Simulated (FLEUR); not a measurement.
**TbO2 under changes of volume**

One of the cells (11.853 Å³/atom); the others are scaled copies at fixed shape and fractional positions:

```
Tb O
1.0
     0.00000    2.61000    2.61000
     2.61000    0.00000    2.61000
     2.61000    2.61000    0.00000
Tb O
1 2
Cartesian
  0.0000 0.0000 0.0000
  3.9150 3.9150 3.9150
  1.3050 1.3050 1.3050
```

* Program: FLEUR MaX-R8.1 (later development tree)
* Functional: PBE
* Potentials or basis: all-electron
* Basis: FLAPW
* Kmax: 4.77 1/bohr
* k mesh: 9 × 9 × 9
* Occupations: fermi-dirac, width 0.05 eV
* Spin: collinear spin, ferromagnetic start
* Starting moments: [6.001, 0.0, 0.0] μB

```csv
volume (Å³/atom),energy over the lowest point (meV/atom),gap on the mesh (eV)
11.142,109.27,0.36
11.379,73.37,0.34
11.616,45.67,0.33
11.853,24.86,0.31
12.090,11.09,0.30
12.327,?,?
12.564,0.00,0.28
```

Q: What does the run at 12.327 Å³/atom give?

A: Energy over the lowest point 2.87 meV/atom; gap on the mesh 0.29 eV.

Worked out: A Birch-Murnaghan fit of order 3 (a polynomial in V^(-2/3)) to the other rows has its minimum at 12.58 Å³/atom, just outside them, with B0 = V·E''(V) = 170 GPa and B' = 4.5. It gives 2.86 meV/atom at 12.327 Å³/atom, against the run's 2.87. A straight line through the other rows of the gap, of slope -0.665 eV per unit of ln V, gives 0.29 eV, against the run's 0.29.

Energies are extrapolated to zero smearing.

Caveats: the magnetic or orbital state may not be the lowest; spin-orbit coupling is left out, which moves the levels of the heavy elements; an odd mesh through Γ misses points on the zone boundary, where band edges often lie; without U or exact exchange the f levels are misplaced, which can shift volumes.

Timing: 7 timed runs behind this (PBE equation of state; inputs of 3 atoms) needed 92 s to 1.9 min of wall time each (median 1.7 min), on one thread of Intel Xeon 6975P-C (Granite Rapids). Launch command: `inpgen -f crystal.txt -profile fastHighL; fleur_MPI`. The hosts were shared with other jobs.
